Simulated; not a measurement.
**How VH$_{2}$ stores the work of compression**

Theory: DFT PBE, scalar-relativistic, plane waves, PAW. (420 eV cutoff, 16×16×16 k-mesh, Gaussian smearing of 0.10 eV, no spin polarisation)

Reference structure (relaxed):

```
CELL_PARAMETERS angstrom
0.00000 2.10506 2.10506
2.10506 0.00000 2.10506
2.10506 2.10506 0.00000
ATOMIC_POSITIONS crystal
V 0.00000 0.00000 0.00000
H 0.25000 0.25000 0.25000
H 0.75000 0.75000 0.75000
```

Cell and atoms were relaxed at each target pressure within the start's symmetry (Fm-3m), at zero temperature; other phases can be more stable under pressure. H = E + PV with P the target; E is the free energy at the smearing used, whose derivative the pressure is, per atom and counted from zero pressure. The mesh named is that at zero pressure; some other pressures ran on another.

```tsv
P (GPa)	V (Å³/atom)	E − E0 (meV)	H − H0 (meV)
0	6.219	0.0	0.0
3	6.116	0.9	115.5
8	5.962	6.2	303.8
15	5.774	19.5	560.1
30	5.451	64.2	1084.8
60	4.987	191.5	2059.0
```

Task: Thermodynamics gives dH/dP = V along a relaxed path. Integrate V over P by the trapezoid rule and compare with the computed enthalpies.

Result: With 1 eV/Å³ = 160.22 GPa, each step adds the mean volume times ΔP / 160.22:
```csv
P (GPa),∫V dP (meV),H − H0 (meV),difference (meV)
3,115.5,115.5,0.0
8,303.9,303.8,0.1
15,560.3,560.1,0.2
30,1085.8,1084.8,1.0
60,2062.9,2059.0,4.0
```

V(P) curves upward, so the trapezoid rule runs high; integrating a smooth curve through the same points puts that excess at about 3.7 meV at 60 GPa, against the 4.0 meV found.

Task: At 60 GPa, how much of the enthalpy change is stored energy and how much is the PV term?

Result: E rises by 191 meV/atom and PV is 60 × 4.987 / 160.22 = 1868 meV/atom, so PV makes 91 % of ΔH. So between rival structures at high pressure a small difference in volume can outweigh the difference in energy: 1 % of this volume is worth 18.7 meV/atom at this pressure.

Task: What bulk modulus do the lowest pressures give?

Result: From the pressures that the runs reached, -2.94 GPa (6.327 Å³) and 2.98 GPa (6.116 Å³), B = −ΔP/Δln V = 5.92 / 0.0339 = 175 GPa, a mean over that range.

Run times: 7 of the runs behind this (inputs of 3 atoms) took 1.7 to 20 s of wall time each (median 16 s), on 1 to 4 threads of AMD EPYC 9R45 (Zen 5), where recorded. Of these: PBE cell relaxation, 1.7 s on 4 threads. Some hosts were shared, so the times are rough. The program was a development build.
